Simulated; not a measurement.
CsAu (Pm-3m): volume and gaps against pressure

```
Cs Au
1.0
     4.27417    0.00000    0.00000
     0.00000    4.27417    0.00000
     0.00000    0.00000    4.27417
Cs Au
1 1
Direct
  0.50000 0.50000 0.50000
  0.00000 0.00000 0.00000
```

This is the zero-pressure cell under r²SCAN. Cell and atoms are relaxed by PAW (default files of the program, cutoff 500 eV, stress met within about 0.05 GPa) at each pressure, in this structure whether or not another phase would take over; P is the pressure reached, less that of this cell. Levels come from r²SCAN, PAW on the program's default frozen-core files (fitted under PBE), scalar-relativistic; k mesh 6×6×6, fixed occupations, cutoff 500 eV. Conduction levels are in eV over the valence top (at R), at fixed fractional wave vectors.

```tsv
P (GPa)	V/V₀	X	R	M	Γ
-1.99	1.3489	1.671	2.531	3.539	4.398
0.00	1.0000	1.318	1.878	3.846	4.357
1.96	0.8990	1.180	1.568	4.009	4.310
3.98	?	?	?	?	?
6.97	0.7729	0.990	1.048	4.296	4.217
9.98	0.7285	0.922	0.818	4.425	4.175
14.97	0.6761	0.846	0.506	4.599	4.118
```

Problem. Fit the third-order Birch-Murnaghan equation to the rows shown.

Solution. With f = [(V₀/V)^(2/3) − 1]/2, the normalised pressure F = P/[3f(1 + 2f)^(5/2)] is 12.1 GPa at f = -0.0904, 14.9 GPa at f = 0.0368, 16.1 GPa at f = 0.0937, 16.7 GPa at f = 0.1176, 17.4 GPa at f = 0.1491. The line F = B₀[1 + (3/2)(B′ − 4)f] gives B₀ = 14.1 GPa and B′ = 5.1.

Problem. What are the volume deformation potentials and pressure coefficients of these levels at zero pressure?

Solution. 

| level | dE/dlnV (eV) | dE/dP = −(dE/dlnV)/B₀ (meV/GPa) | mean slope up to 2.0 GPa (meV/GPa) |
| --- | --- | --- | --- |
| X | 1.31 | -92.9 | -70.5 |
| R | 2.71 | -193.0 | -158.4 |
| M | -1.41 | 100.5 | 83.2 |
| Γ | 0.38 | -27.0 | -24.4 |

dE/dlnV is the slope of a cubic fit in ln V at V₀. The last column is read from two rows and shows how the slope bends with pressure.

Problem. What belongs in the row at 3.98 GPa?

Solution. The fits give V/V₀ = 0.8357 and X = 1.085 eV. Computed: V/V₀ = 0.8355, X = 1.086, R = 1.328, M = 4.140, Γ = 4.268.

Problem. Where does the lowest conduction level change its place?

Solution. From X to R near 8.0 GPa, by linear interpolation between the computed rows. Errors in the spacing of the valleys shift these pressures.

Known limits: no other phase was computed; many crystals of this kind change structure within this range, and rows or crossings beyond such a change describe a metastable lattice; frozen-core PAW files fitted under PBE, their cores solved anew for the functional of the run; no spin-orbit coupling on heavy atoms; semilocal gaps are low, and the spacing of valleys can be off by tenths of an eV; levels are read at fixed fractional k, so an edge that moves off these points is missed.

Cost: 14 timed runs behind this (inputs of 2 atoms) took 2.3 to 14 s of wall time each (median 6.2 s), on one thread of Intel Xeon 6975P-C (Granite Rapids). Launch command: `dft run input.yaml --threads 1 --pin off --max-ram 3072MiB --backend cpu --events-out ev --progress --plain --runs-dir out`. The hosts were shared with other jobs. The program was a development build.
